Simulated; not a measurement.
**What is wrong with this input? (TiAl$_{2}$)**

Someone meant to compute TiAl$_{2}$ with PBEsol, plane waves and PAW and wrote this input.

```yaml
crystal:
  lattice:
    - [1.0475323304, -3.2000391544, 0.0]
    - [1.0475323304, 3.2000391544, 0.0]
    - [0.0, 0.0, 2.1333770755]
  atoms:
    - { symbol: Ti, position: [0.649, 0.351, 0.0] }
    - { symbol: Ti, position: [0.351, 0.649, 0.0] }
    - { symbol: Al, position: [0.0, 0.0, 0.0] }
    - { symbol: Al, position: [0.824, 0.176, 0.5] }
    - { symbol: Al, position: [0.176, 0.824, 0.5] }
    - { symbol: Al, position: [0.5, 0.5, 0.5] }
basis:
  ecutwfc: 420
kpoints:
  mp_grid: { grid: [10, 10, 10] }
hamiltonian:
  xc: pbesol
scf:
  occupations: { method: gaussian, width: 0.1 }
  max_iter: 77
output:
  forces: true
  stress: true
  eigenvalues: true
```

Command:

```bash
dft run input.yaml --threads 1 --pin off --max-ram 2560MiB --backend cpu --events-out ev --progress --plain --runs-dir out
```

The program printed (HF is the Harris–Foulkes energy, dr2 the density residual in eV):

```text
Pseudopotential: Ti, paw, valence charge 12, recommended cutoff 420 eV (normal)
Pseudopotential: Al, paw, valence charge 3, recommended cutoff 420 eV (normal)
Crystal: 6 atoms, lattice volume = 14.303 Å³
Basis set: ecut = 420 eV, 279 PW (Γ), exchange–correlation on 48×48×30 points (8 copies of the dense FFT grid, shifted against one another)
Bands: 24, of which v1, the nominal top of the filled ones, is band 18 counted from 1 (17 counted from 0)
Symmetry: 8 space group operations
Space group: Cmmm (ITA 65), of the structure as read, at distance tolerance 2.4e-5 Å
k-points: 186 of 1000
PAW frozen core: Ti, regenerated for the run's functional, and the local potential with it (the file was generated under x = pbe(κ = 0.804, μ = 0.2195), c = pbe(β = 0.0667))
PAW frozen core: Al, regenerated for the run's functional, and the local potential with it (the file was generated under x = pbe(κ = 0.804, μ = 0.2195), c = pbe(β = 0.0667))
Initial density: superposition of atomic densities, corrected by the library's trained network
SCF iter   1: HF=-6766.834535 eV  Δρ=1.22e0  dr2=1.28e2
SCF iter   2: HF=-6736.731686 eV  Δρ=3.74e-1  dr2=1.54e1
SCF iter   3: HF=-6731.631810 eV  Δρ=2.00e-1  dr2=3.89e0
SCF iter   4: HF=-6730.078329 eV  Δρ=3.96e-2  dr2=1.34e-1
   ...
SCF iter   8: HF=-6730.056190 eV  Δρ=1.71e-4  dr2=4.18e-6
SCF iter   9: HF=-6730.056235 eV  Δρ=4.34e-5  dr2=2.95e-7
SCF iter  10: F=-6730.056235 eV  HF=-6730.056235 eV  Δρ=2.44e-6  dr2=5.48e-10
Error: refused after 10 iterations: one_centre_occupation = 2.79e0 (threshold 2.00e0); read on the Al atom at site 5 (counted from 0), in its partial waves of l = 2. The loop had accepted its state. The figure is how many electrons the atom's PAW partial-wave expansion lays in one spin orbital inside its sphere …
```

Problem. Why did this happen?

Solution. The fault is lattice vectors converted from bohr twice. Every length is 0.529 of its true value, so the cell is crushed to 15 % of its volume. The cure is the vectors in angstrom.

The change to the input (which also takes the iteration limit of the reference run):

```diff
 crystal:
   lattice:
-    - [1.0475323304, -3.2000391544, 0.0]
-    - [1.0475323304, 3.2000391544, 0.0]
-    - [0.0, 0.0, 2.1333770755]
+    - [1.97955, -6.0472, 0.0]
+    - [1.97955, 6.0472, 0.0]
+    - [0.0, 0.0, 4.0315]
 scf:
-  max_iter: 77
```

Result of the mended run: no gap, a largest force of 0.859 eV/Å.

The mended run took 14 s on 1 thread of Intel(R) Xeon(R) 6975P-C (Granite Rapids), with other jobs on the host, peak memory 0.65 GiB.